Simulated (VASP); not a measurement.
Wanted: the native input for a VASP 6.6.1 run.

```
Task                   : relaxation of cell and atoms
Functional             : PBEsol
Potentials or basis    : VASP PAW PBE potentials, release 64 (Ir, La, Si)
Cutoff                 : 600 eV
k mesh                 : 7 × 7 × 7
Occupations            : fermi-dirac, width 0.05 eV
Spin                   : no spin polarisation
Further INCAR settings : ALGO = Normal; EDIFF = 1e-06; IBRION = 2; EDIFFG = -0.02; NSW = 40; ISIF = 3
```

The structure of LaSi3Ir lies in POSCAR:

```
LaSi3Ir
1.0
   -2.1390000000      2.1390000000      4.9150000000
    2.1390000000     -2.1390000000      4.9150000000
    2.1390000000      2.1390000000     -4.9150000000
Ir La Si
1 1 3
Direct
    0.6553000000      0.6553000000      0.0000000000
    0.0000000000      0.0000000000      0.0000000000
    0.4112000000      0.4112000000      0.0000000000
    0.2615000000      0.7615000000      0.5000000000
    0.7615000000      0.2615000000      0.5000000000
```

These files were run (other wordings do the same):

INCAR

```
PREC = Accurate ; ENCUT = 600
EDIFF = 1E-6 ; ISMEAR = -1
SIGMA = 0.05 ; LREAL = False
LASPH = True ; NELM = 100
ALGO = Normal ; ISIF = 3
LWAVE = False ; LCHARG = False
GGA = PS ; IBRION = 2
NSW = 40 ; EDIFFG = -0.02
```

KPOINTS

```
regular mesh
0
Gamma
  7 7 7
```

Potentials or basis: VASP PAW PBE potentials, release 64 (Ir, La, Si).

Run with:

```sh
$ cat potpaw_PBE.64/Ir/POTCAR potpaw_PBE.64/La/POTCAR potpaw_PBE.64/Si/POTCAR > POTCAR
$ mpirun -np 1 vasp_std > vasp.out
```

It gave:

* Relaxed volume: 17.77 Å³/atom
* Relaxed cell: a = 5.756 Å, b = 5.756 Å, c = 5.756 Å, α = 136.61°, β = 136.61°, γ = 63.04°
* Space group after relaxing (to 0.05 Å): I4mm (No. 107)
* Energy gained by relaxing: 2.4 meV/atom
* Ionic steps: 9
* Pressure after relaxing: 0.0 GPa
* Largest force after relaxing: 0.017 eV/Å
* Band gap on the k mesh: none (metal or under the smearing width)

Caveat: the PAW data sets were made with another functional, which shifts forces and pressure a little.

Wall time 19 min on 1 thread of Intel(R) Xeon(R) Platinum 8375C CPU @ 2.90GHz (Ice Lake) (shared host), peak memory 0.43 GiB.
